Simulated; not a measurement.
## Na2AlSi3HO9: gradients before and after relaxing the atoms

Start: a COD entry.

Space group P-1 (No. 2); a = 7.1814, b = 7.2474, c = 8.6432 Å, α = 80.23°, β = 79.23°, γ = 64.33°.

```
site  Wyckoff  site symmetry       x       y       z
 Na1       2i              1  0.3865  0.7836  0.9445
 Na3       2i              1  0.2388  0.5842  0.5567
  Al       2i              1  0.0510  0.1939  0.1453
 Si7       2i              1  0.1947  0.0580  0.6365
 Si9       2i              1  0.4184  0.9042  0.3068
Si11       2i              1  0.1102  0.5978  0.1884
   H       2i              1  0.4147  0.5673  0.2535
 O15       2i              1  0.1355  0.8669  0.7154
 O17       2i              1  0.4738  0.6674  0.3494
 O19       2i              1  0.9944  0.2799  0.6518
 O21       2i              1  0.3000  0.0019  0.1481
 O23       2i              1  0.0212  0.4224  0.2046
 O25       2i              1  0.3740  0.0454  0.7297
 O27       2i              1  0.0431  0.7630  0.0353
 O29       2i              1  0.3594  0.5014  0.1804
 O31       2i              1  0.2676  0.0453  0.4485
```

One atom of each set is listed.

The numbers come from a DFT calculation (PBE, plane waves and PAW, scalar-relativistic, 420 eV cutoff, Γ-centred 3×3×3 k-points, Fermi–Dirac smearing 0.02 eV).

The largest force at the start is 1.8 eV/Å. Relaxing the ions at fixed cell moves them by 0.063 Å at most (atom 16, O) and 0.040 Å rms.

```json
{"site": "Na1", "moved (Å)": "0.036", "first shell before": "6 O at 2.35–2.74 Å", "first shell after": "6 O at 2.32–2.83 Å; also 1 O at 3.12 Å", "V_zz before (10²¹ V/m²)": "-1.05", "η before": "0.91"}
{"site": "Na3", "moved (Å)": "0.024", "first shell before": "5 O at 2.26–2.52 Å", "first shell after": "5 O at 2.26–2.52 Å", "V_zz before (10²¹ V/m²)": "1.22", "η before": "0.46"}
{"site": "Al", "moved (Å)": "0.042", "first shell before": "4 O at 1.73–1.78 Å", "first shell after": "4 O at 1.74–1.77 Å", "V_zz before (10²¹ V/m²)": "1.37", "η before": "0.96"}
{"site": "Si7", "moved (Å)": "0.034", "first shell before": "4 O at 1.60–1.63 Å", "first shell after": "4 O at 1.61–1.65 Å", "V_zz before (10²¹ V/m²)": "-0.83", "η before": "0.25"}
{"site": "Si9", "moved (Å)": "0.024", "first shell before": "4 O at 1.58–1.65 Å", "first shell after": "4 O at 1.60–1.66 Å", "V_zz before (10²¹ V/m²)": "-3.54", "η before": "0.51"}
{"site": "Si11", "moved (Å)": "0.019", "first shell before": "4 O at 1.61–1.65 Å", "first shell after": "4 O at 1.61–1.67 Å", "V_zz before (10²¹ V/m²)": "2.06", "η before": "0.44"}
{"site": "H", "moved (Å)": "0.014", "first shell before": "1 O at 1.07 Å", "first shell after": "1 O at 1.07 Å", "V_zz before (10²¹ V/m²)": "1.30", "η before": "0.10"}
{"site": "O15", "moved (Å)": "0.063", "first shell before": "1 Si at 1.63 Å, 1 Al at 1.78 Å, angle 142°", "first shell after": "1 Si at 1.61 Å, 1 Al at 1.77 Å, angle 141°", "V_zz before (10²¹ V/m²)": "6.66", "η before": "0.30"}
{"site": "O25", "moved (Å)": "0.046", "first shell before": "2 Si at 1.60–1.65 Å, angle 139°", "first shell after": "2 Si at 1.64–1.66 Å, angle 137°", "V_zz before (10²¹ V/m²)": "7.95", "η before": "0.42"}
{"site": "O29", "moved (Å)": "0.050", "first shell before": "1 H at 1.07 Å, 1 Si at 1.61 Å, angle 114°", "first shell after": "1 H at 1.07 Å, 1 Si at 1.65 Å, angle 113°", "V_zz before (10²¹ V/m²)": "7.75", "η before": "0.75"}
```

Problem. What are V_zz and η after the relaxation?

Solution. 

```
site  V_zz after  η after  change of V_zz
 Na1       -1.25     0.97           -0.20
 Na3        1.15     0.64           -0.07
  Al       -0.83     0.76               –
 Si7       -1.49     0.36           -0.66
 Si9       -3.42     0.61           +0.12
Si11        2.41     0.43           +0.35
   H        1.37     0.10           +0.07
 O15        6.50     0.32           -0.16
 O25        8.42     0.40           +0.47
 O29        8.12     0.79           +0.37
```

The largest change of V_zz along a kept axis is on Si7, from -0.83 to -1.49. In per cent, |V_zz| changes by -6 to +19 on Na, -3 to +79 on Si, +5 on H, -2 to +6 on O (all sites that start above 0.5, bar those whose gradient vanishes or changes sign or whose main axis turns by over 40°). Where |V_zz| stays above 0.1 and the axes keep their order, η moves most on Na3, from 0.46 to 0.64. On Si7 V_xx and V_yy change places (or their axes turn by over 50°), so the two values of η hide a larger change. On Al the largest principal value lies along another axis in the second run, so the two V_zz can't be compared directly. The table leaves out 6 of the 16 sites, with |V_zz| up to 9.02; their tensors move by 0.69 at most along any direction. The statements above cover all sites.

Before: At this cell the principal stresses reach 7 GPa in size with PBE, which can matter for small gradients.

Timing: of two timed runs behind this (inputs of 32 atoms), the shorter took 80 s of wall time and the longer 5.3 min, on one thread of Arm Neoverse V1. Launch command: `dft run input.yaml --threads 1 --pin off --max-ram 3072MiB --backend cpu --events-out ev --progress --plain --runs-dir out`. The hosts were shared with other jobs. The program was a development build.
